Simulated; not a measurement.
# TaN under pressure: fit and missing row

TaN, P6_3mc, a = 3.134 Å, c = 6.087 Å. This isn't the usual stable structure of the compound. The program: r2SCAN, PAW, 500 eV, Γ-centred 18×18×8 mesh on 4 atoms, Gaussian smearing 0.10 eV; no spin polarisation. Cell and atoms are relaxed at each pressure, and no other structure is tried, so the rows at high pressure may lie past a change of phase.

```tsv
V (Å³/atom)	P (GPa)
?	90.01
11.155	50.00
11.905	25.00
12.396	12.00
12.751	4.00
12.898	1.01
12.948	0.00
12.999	-1.02
```

Q: Take V0 = 12.948 Å³/atom, fit the third-order Birch–Murnaghan form to the other rows, and predict the missing volume.

A: With the Eulerian strain f = ½[(V0/V)^(2/3) − 1] and y = P/[3f(1 + 2f)^(5/2)], the form is the line y = B0 + 1.5 B0 (B0′ − 4) f. Rows (f, y): 0.05224, 248.9; 0.02879, 251.6; 0.01474, 252.4; 0.00514, 252.9; 0.00129, 259.3; -0.00131, 261.2. Means f = 0.01682, y = 254.38; Σ(Δf)² = 0.002108, ΣΔfΔy = -0.4060; the slope is their ratio. y = 257.6 − 192.6 f GPa, so B0 = 257.6 GPa and B0′ = 4 + 2 × (-192.6)/(3 × 257.6) = 3.50. P = 90.01 GPa is met at f = 0.08423 (y = 241.38), so V = V0 (1 + 2f)^(−3/2) = 10.251 Å³/atom. The run gave 10.266 Å³/atom, so the fit is 0.015 Å³/atom too low, 0.55 % of the span of the series, against an rms of 0.004 Å³/atom on the fitted rows. The row lies outside the fitted range. A fourth-order term fitted to the same rows gives P = 95.63 GPa at this row's volume (the line 89.24, the run 90.01), no gain. The records add, with no proof that it causes the miss: the gap is open there and closed in the run one row up. With a term in f² added B0′ becomes 2.76, so this figure hangs on the form.

Spin–orbit coupling is left out, which can shift energies with elements as heavy as these.

Timing: 9 of the runs behind this (inputs of 4 atoms) took 48 s to 3.6 min of wall time each (median 2.7 min), on one thread of AMD EPYC 9R45 (Zen 5) or Arm Neoverse V2. For example: r2SCAN cell relaxation, 61 s. Launch command: `dft run input.yaml --threads 1 --pin off --max-ram 2560MiB --backend cpu --events-out ev --progress --plain --runs-dir out`. The hosts were shared, and the program was a development build.
